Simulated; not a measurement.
Crystal: ZrB.

```xyz
2
Lattice="0.0000 2.3250 2.3250 2.3250 0.0000 2.3250 2.3250 2.3250 0.0000" Properties=species:S:1:pos:R:3 pbc="T T T"
Zr    0.0000    0.0000    0.0000
B     2.3250    2.3250    2.3250
```

Base run:

* Program: an electronic-structure code
* Functional: PBEsol
* Potentials or basis: built-in PAW
* Cutoff: 420 eV (not typed: the program's choice for these potentials)
* k mesh: 10 × 10 × 10
* Occupations: fermi-dirac, width 0.05 eV
* Spin: no spin polarisation

Its results: band gap on the k mesh none (metal or under the smearing width); pressure 29.2 GPa.

Question: After a change of settings the same cell gave: band gap on the k mesh none (metal or under the smearing width); pressure 40.5 GPa. Which change was it?
A. hubbard terms from none to Zr d U = 6 eV; hubbard projectors from none to ortho-atomic (the default)
B. hubbard terms from none to Zr d U = 4 eV; hubbard projectors from none to ortho-atomic (the default)
C. spin from no spin polarisation to spin-orbit coupling, no magnetisation; potential files from those of the base run to others of the same set

Answer: A.

Caveats: the pressure on the cell as given is tens of GPa; the PAW data sets come from PBE, with cores solved anew for the run's functional, which leaves a small shift of forces and pressure; U without spin polarisation on a metal has little footing (some runs); the U is typed as a test and isn't derived for this compound (some runs).

Wall times with 2 atoms in the input: PBEsol band structure, 1.5 s; PBEsol+U band structure (7 runs), 1.9 to 2.4 s each; PBEsol band structure with spin-orbit coupling, 7.2 s. They ran on 2 threads of AMD EPYC 7R43 (Zen 3). The times give a sense of scale, and aren't a controlled comparison. The hosts were shared with other jobs. The program was a development build.
